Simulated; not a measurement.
**MgAu: what symmetry allows forces and stress to be**

```
Mg Au
1.0
     3.10778    0.00000    0.00000
     0.00000    3.20555    0.00000
     0.00000    0.00000    3.10778
Mg Au
1 1
Direct
  0.50000 0.46932 0.50000
  0.00000 0.03068 0.00000
```

Theory: DFT PBE, scalar-relativistic, plane waves, PAW.

Cutoff 420 eV; k points 12×12×12 on the computed 2-atom cell (Γ-centred); Gaussian smearing, width 0.10 eV; no spin polarisation.

This distorted cell has space group P4mm, with 8 operations.

Problem. Without a calculation: in which directions can each atom feel a force?

Solution. A force must be left unchanged by every operation that keeps its atom in place, so it lies in the space that those operations leave fixed. Atoms that the group maps onto each other feel forces of one size.
```csv
atom,site symmetry,operations at the site,equivalent to atom,allowed force (Cartesian)
Mg1,4mm,8,1,"along (0.00, 1.00, 0.00)"
Au2,4mm,8,2,"along (0.00, 1.00, 0.00)"
```

That leaves 2 independent force components of 6, tied by 1 condition that the forces sum to zero, so 1 remains. A relaxation in this cell that keeps the symmetry moves the atoms in these directions alone.

Problem. And the stress tensor?

Solution. It must be invariant under the point group, which leaves 2 independent components: yz, xz, xy vanish; xx = zz.

Problem. Do the computed values obey this?

Solution. Yes. Forces (eV/Å):
```
Mg1  0.000  1.127  0.000
Au2  0.000 -1.127  0.000
```

Stress (GPa, compression positive, xx yy zz yz xz xy): 21.24 17.95 21.24 0.00 0.00 0.00. The program imposes the same operations on density, forces and stress, so this confirms the analysis and is no independent test of the calculation.

Spin–orbit coupling is left out, which can shift energies with elements as heavy as these.

Time and hardware: the PBE single point behind this (2 atoms in its input) needed 14 s of wall time on one thread (processor not recorded). The command was `dft run input.yaml --threads 1 --pin off --max-ram 1331MiB --backend cpu --events-out ev --progress --plain --runs-dir out`. The program was a development build.
